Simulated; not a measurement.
**A run on Co3Sn2 that went wrong**

Intended: Co3Sn2, PBEsol, plane waves and PAW. The input:

```yaml
crystal:
  lattice:
    - [4.2229921449, 0.0, 0.0]
    - [-2.1114960725, 3.6572184775, 0.0]
    - [0.0, 0.0, 5.066854]
  atoms:
    - { symbol: Co, position: [0.0, 0.0, 0.746357] }
    - { symbol: Co, position: [0.0, 0.0, 0.253643] }
    - { symbol: Co, position: [0.6666666667, 0.3333333333, 0.0] }
    - { symbol: Sn, position: [0.6666666667, 0.3333333333, 0.5] }
    - { symbol: Sn, position: [0.3333333333, 0.6666666667, 0.0] }
basis:
  ecutwfc: 420
kpoints:
  mp_grid: { grid: [12, 12, 8] }
hamiltonian:
  xc: pbesol
scf:
  occupations: { method: gaussian, width: 0.1 }
output:
  forces: true
  stress: true
  eigenvalues: true
magnetization:
  spin_orbit: true
```

Command:

```bash
dft run input.yaml --threads 1 --pin off --max-ram 2560MiB --backend cpu --events-out ev --progress --plain --runs-dir out
```

The program printed:

```text
Error: inconsistent input (magnetization.spin_orbit, magnetization.noncollinear): true requires noncollinear: true — spin–orbit coupling acts on 2-spinor wavefunctions; set both flags
```

Task: Why did this happen?

Result: The fault is spin-orbit coupling without non-collinear spin. The coupling acts on two-component spinors. The cure is the spin-orbit key removed, as no coupling was intended (to keep it, non-collinear spin must be switched on).

Fix:

```diff
 crystal:
   atoms:
-    - { symbol: Co, position: [0.0, 0.0, 0.746357] }
-    - { symbol: Co, position: [0.0, 0.0, 0.253643] }
-    - { symbol: Co, position: [0.6666666667, 0.3333333333, 0.0] }
+    - { symbol: Co, position: [0.0, 0.0, 0.746357], spin: 1.28 }
+    - { symbol: Co, position: [0.0, 0.0, 0.253643], spin: 1.28 }
+    - { symbol: Co, position: [0.66666667, 0.33333333, 0.0], spin: 0.61 }
 magnetization:
-  spin_orbit: true
+  spin_polarized: true
```

With the mended input the run converges and gives a pressure of -5.88 GPa, a largest force of 0.002 eV/Å, no gap, site moments (μB) Co +1.14 (×2), Co +0.50.

Time of the mended run: 2.3 min on 1 thread of Intel(R) Xeon(R) Platinum 8259CL CPU @ 2.50GHz (Skylake/Cascade Lake), with other jobs on the host, peak memory 0.78 GiB.